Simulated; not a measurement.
Runs of the program on TePt. Symmetry: R-3m, No. 166, trigonal system. The conventional cell has a = 3.963 Å, b = 3.963 Å, c = 19.983 Å, α = 90.00°, β = 90.00°, γ = 120.00°. Around Pt (site symmetry 3m) lie 3 Te at 2.59 Å and 3 Pt at 2.72 Å. Around Te (site symmetry 3m) lie 3 Pt at 2.59 Å.

| task | level | spin | cell | k mesh | cutoff (eV) | points for each segment of the path | gap on the mesh (eV) | pressure (GPa) | relaxed volume (Å³/atom) | largest force (eV/Å) |
| --- | --- | --- | --- | --- | --- | --- | --- | --- | --- | --- |
| relaxation of cell and atoms | revPBE+D4 | off | relaxed | 8 × 8 × 8 | 420 | - | - | 0.0 | (a) | - |
| band structure | r2SCAN | SOC, no magnetisation | as given | 6 × 6 × 6 | 500 | 14 | none | 2.5 | - | 0.16 |
| relaxation of cell and atoms | revPBE+D3(BJ) | off | relaxed | 8 × 8 × 8 | 420 | - | - | 0.0 | 21.66 | - |
| relaxation of cell and atoms | BLYP+D4 | off | relaxed | 8 × 8 × 8 | 420 | - | - | 0.0 | (b) | - |
| phonons | LDA | off | as given | 6 × 6 × 6 | 420 | - | none | - | - | - |
| relaxation of cell and atoms | BLYP | off | relaxed | 8 × 8 × 8 | 420 | - | - | 0.0 | 27.12 | - |
| relaxation of cell and atoms | BLYP+D3(BJ) | off | relaxed | 8 × 8 × 8 | 420 | - | - | 0.0 | 22.49 | - |
| band structure | r2SCAN | off | as given | 8 × 8 × 8 | 500 | 14 | none | 2.6 | - | 0.12 |

Alike in all rows: potentials or basis built-in PAW; smearing fermi-dirac 0.05 eV.

Q: Fill in the values left out.

A: (a) 21.95; (b) 22.96.

Caveats: the PAW data sets come from PBE, with cores solved anew for the run's functional, which leaves a small shift of forces and pressure; the plane-wave basis is chosen anew once the cell has moved, so the energies of steps on either side of that aren't comparable (some runs); the volume moved by over 15 % (some runs); the volume moved by +20 % from the deposited cell, more than functionals usually miss (some runs); spin-orbit coupling is left out, which moves the levels of the heavy elements (some runs).

A k mesh can miss the band edges, and rows without SOC leave out spin-orbit coupling on Pt, Te.

A gap of «none» marks a metal or a gap under the smearing width.

Runs at the PBE level aren't shown here.

Cost: 8 timed runs behind this took 21 s to 3 min of wall time each (median 30 s), on 2 threads of Intel Xeon Platinum 8488C (Sapphire Rapids). Among them: r2SCAN band structure (4 atoms), 21 s; BLYP+D4 cell relaxation (4 atoms), 25 s; revPBE+D4 cell relaxation (4 atoms), 27 s; revPBE+D3(BJ) cell relaxation (4 atoms), 34 s; LDA phonon run, 60 s; r2SCAN band structure with spin-orbit coupling (4 atoms), 3 min. Launch command: `dft run input.yaml --threads 2 --pin off --max-ram 5632MiB --backend cpu --events-out ev --progress --plain --runs-dir out`. This isn't a like-for-like benchmark. The hosts were shared, so the times are rough. The program was a development build.
